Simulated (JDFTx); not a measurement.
**BaC2 under changes of volume**

One of the cells (23.530 Å³/atom); the others are scaled copies at fixed shape and fractional positions:

```
Ba C
1.0
    -2.20352    2.20352    3.63449
     2.20352   -2.20352    3.63449
     2.20352    2.20352   -3.63449
Ba C
1 2
Direct
  0.00000 0.00000 0.00000
  0.41299 0.41299 0.00000
  0.58701 0.58701 0.00000
```

The cell comes from a database or a generator and needn't be the stable form of this composition.

- Program: JDFTx 1.7.0 (patched build)
- Functional: PBEsol
- Potentials or basis: PseudoDojo-SR-PBEsol-0.4.1-standard with smoothed tails
- Cutoff: 1116 eV
- Density cutoff: 8925 eV
- k mesh: 9 × 9 × 9
- Occupations: fermi-dirac, width 0.05 eV
- Spin: no spin polarisation

| volume (Å³/atom) | energy over the lowest point (meV/atom) | pressure (GPa) | gap on the mesh (eV) | largest force (eV/Å) |
| --- | --- | --- | --- | --- |
| 22.118 | 4.85 | 2.3 | 1.40 | 1.942 |
| 22.589 | 0.21 | 0.8 | 1.45 | 1.284 |
| 23.059 | 0.00 | -0.7 | 1.51 | 0.665 |
| 23.530 | 3.79 | -2.0 | 1.56 | 0.083 |
| 24.000 | ? | ? | ? | ? |
| 24.471 | 21.82 | -4.2 | 1.64 | 0.978 |
| 24.942 | 35.40 | -5.1 | 1.68 | 1.461 |

Problem. What does the run at 24.000 Å³/atom give?

Solution. Energy over the lowest point 11.18 meV/atom; pressure -3.1 GPa; gap on the mesh 1.60 eV; largest force 0.464 eV/Å.

Worked out: A Birch-Murnaghan fit of order 3 (a polynomial in V^(-2/3)) to the other rows has its minimum at 22.84 Å³/atom with B0 = V·E''(V) = 69 GPa and B' = 4.0 at fixed shape and positions, which overstates the stiffness. It gives 11.17 meV/atom at 24.000 Å³/atom, against the run's 11.18, and -dE/dV = -3.1 GPa, against -3.1. A parabola through the other rows of the gap, of slope 2.17 eV per unit of ln V there, gives 1.60 eV, against the run's 1.60.

Energies are extrapolated to zero smearing.

Caveats: this release of the barium file is off; spin-orbit coupling is left out, which moves the levels of the heavy elements; an odd mesh through Γ misses points on the zone boundary, where band edges often lie; forces of over 1 eV/Å show positions far from the minimum, so gaps and moduli don't describe the material at rest (some runs).

Cost: 7 timed runs behind this (PBEsol equation of state; inputs of 3 atoms) needed 5.6 to 6.8 min of wall time each (median 6.7 min), on one thread of Arm Neoverse V2. Launch command: `jdftx -c 1 -i BaC2.in -o BaC2.out`. The hosts were shared, so the times are rough.
